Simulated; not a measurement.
# SnSb: equation of state

An exercise on one series of results from a longer session: the logs are not shown, and one member is left open.

Program: an electronic-structure code. Level of theory: DFT LDA, scalar-relativistic. These are calculated values, not measurements.

**The starting structure**

The structure is trigonal, space group R-3m (No. 166). Conventional cell: a = 4.307 Å, b = 4.307 Å, c = 10.721 Å, α = 90.00°, β = 90.00°, γ = 120.00°. Sn (site symmetry -3m) is surrounded by 6 Sb at 3.06 Å. Sb (site symmetry -3m) has 6 Sn at 3.06 Å as nearest neighbours.

Coordinates:

```
Sn Sb
1.0
     2.15341    1.24327    3.57375
    -2.15341    1.24327    3.57375
     0.00000   -2.48655    3.57375
Sn Sb
1 1
Direct
  0.00000 0.00000 0.00000
  0.50000 0.50000 0.50000
```

Atoms are numbered in the order of the input: Sn1, Sb2.

Set-up of the first run:

input.yaml

```yaml
crystal:
  lattice:
    - [2.1243101731, 1.2264710503, 3.5254477754]
    - [-2.1243101731, 1.2264710503, 3.5254477754]
    - [0.0, -2.4529421005, 3.5254477754]
  atoms:
    - { symbol: Sn, position: [0.0, 0.0, 0.0] }
    - { symbol: Sb, position: [0.5, 0.5, 0.5] }
kpoints:
  mp_grid: { grid: [12, 12, 12] }
  band_path:
    path:
      - [0.0, 0.0, 0.0]
      - [0.5, 0.5, 0.5]
      - [0.7526479674, 0.2473520326, 0.5]
      - [0.5, -0.2473520326, 0.2473520326]
      - [0.5, 0.0, 0.0]
      - [0.0, 0.0, 0.0]
      - [0.3736760163, -0.3736760163, 0.0]
      - [0.6263239837, 0.0, 0.3736760163]
      - [0.5, 0.0, 0.5]
    npoints: 5
scf:
  occupations: { method: fermi_dirac, width: 0.05 }
hamiltonian:
  xc: lda
  pseudopotentials: { kind: all_electron, lapw: { basis_error: 0.0005 } }
output:
  forces: true
  stress: true
  eigenvalues: true
```

Started as:

```sh
$ dft run input.yaml --threads 1 --pin off --max-ram 3072MiB --backend cpu --events-out ev --progress --plain --runs-dir out
```

Among the steps run: Volume × 0.96, LAPW; Volume × 0.96, PAW; Volume × 0.96, crystal datasets; Volume × 0.99, LAPW; Volume × 0.99, PAW; Volume × 0.99, crystal datasets; Volume × 1.02, LAPW; Volume × 1.02, PAW; Volume × 1.02, crystal datasets; Volume × 1.06, LAPW; Volume × 1.06, PAW; Volume × 1.06, crystal datasets.

One table of the session follows, with a row left open; its other results are not shown here.

It belongs to the step «Fits». 

| method | volume (Å³/atom) | pressure (GPa) |
| --- | --- | --- |
| LAPW | 27.556 | -0.04 |
| LAPW | 28.417 | -1.84 |
| LAPW | 29.278 | -3.33 |
| LAPW | 30.426 | -4.92 |
| PAW | 27.556 | -0.07 |
| PAW | 28.417 | ? |
| PAW | 29.278 | -3.35 |
| PAW | 30.426 | -4.94 |
| crystal datasets | 27.556 | -0.04 |
| crystal datasets | 28.417 | -1.84 |
| crystal datasets | 29.278 | -3.33 |
| crystal datasets | 30.426 | -4.92 |

Estimate the missing values for PAW, 28.417.

**Answer.** pressure (GPa): -1.86. In the column «pressure (GPa)» it lies between crystal datasets, 29.278 (-3.33) and LAPW, 28.417 (-1.84).

Limits of these values: Warnings in the runs' records: gradients without spin orbit, crystal datasets made.

Timing: 12 timed runs behind this (inputs of 2 atoms) took 11 to 66 s of wall time each (median 25 s), on one thread of Arm Neoverse V2. The hosts were shared, and the program was a development build.
